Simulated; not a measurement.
# HF: course of a relaxation

Level of theory: DFT PBE, scalar-relativistic, plane waves, PAW. Run with 420 eV cutoff, 10×10×10 k-mesh, Gaussian smearing of 0.02 eV, no spin polarisation.

What was changed in HCl: Cl → F on all its sites, cell and atoms relaxed.

Input:

```yaml
crystal:
  lattice:
    - [-1.5615676165, 1.5615251584, 2.1153533464]
    - [1.5615676165, -1.5615251584, 2.1153533464]
    - [1.5615676165, 1.5615251584, -2.1153533464]
  atoms:
    - { symbol: H, position: [0.7228053022, 0.7228053022, 0.0] }
    - { symbol: F, position: [0.9451946978, 0.9451946978, 0.0] }
basis:
  ecutwfc: 420
kpoints:
  mp_grid: { grid: [10, 10, 10] }
hamiltonian:
  xc: pbe
scf:
  occupations: { method: gaussian, width: 0.02 }
output:
  forces: true
  stress: true
  eigenvalues: true
relax:
  adjacent_minimum: "off"
  f_tol: 0.01
  max_steps: 60
  cell: { stress_tol: 0.1 }
```

F is the free energy. Steps run on the plane waves of an earlier cell, but the last one, and at times one on the way, on a freshly chosen basis, so a repeated geometry can differ a little in energy.

Steps:

```csv
step,F − F(1) (eV),largest force component (eV/Å),V (Å³/atom),P (GPa)
1,0.0000,0.035,10.316,-0.10
2,-0.0011,0.016,10.229,-0.01
3,-0.0017,0.002,10.183,0.02
4,-0.0003,0.001,10.183,-0.10
5,-0.0007,0.005,10.142,-0.02
6,-0.0003,0.006,10.142,-0.05
```

Relaxed structure:

```xyz
2
Lattice="-1.5466 1.5466 2.1202 1.5466 -1.5466 2.1202 1.5466 1.5466 -2.1202" Properties=species:S:1:pos:R:3 pbc="T T T"
H     0.0000    0.0000    3.0656
F     0.0000    0.0000    4.0073
```

It takes space group I4mm (No. 107, tetragonal). Conventional cell: a = 3.093 Å, b = 3.093 Å, c = 4.240 Å, α = 90.00°, β = 90.00°, γ = 90.00°. H (site symmetry 4mm) has 1 F at 0.94 Å as nearest neighbours. F (site symmetry 4mm) has 1 H at 0.94 Å as nearest neighbours.

The run converged. The run took about 24 core-seconds.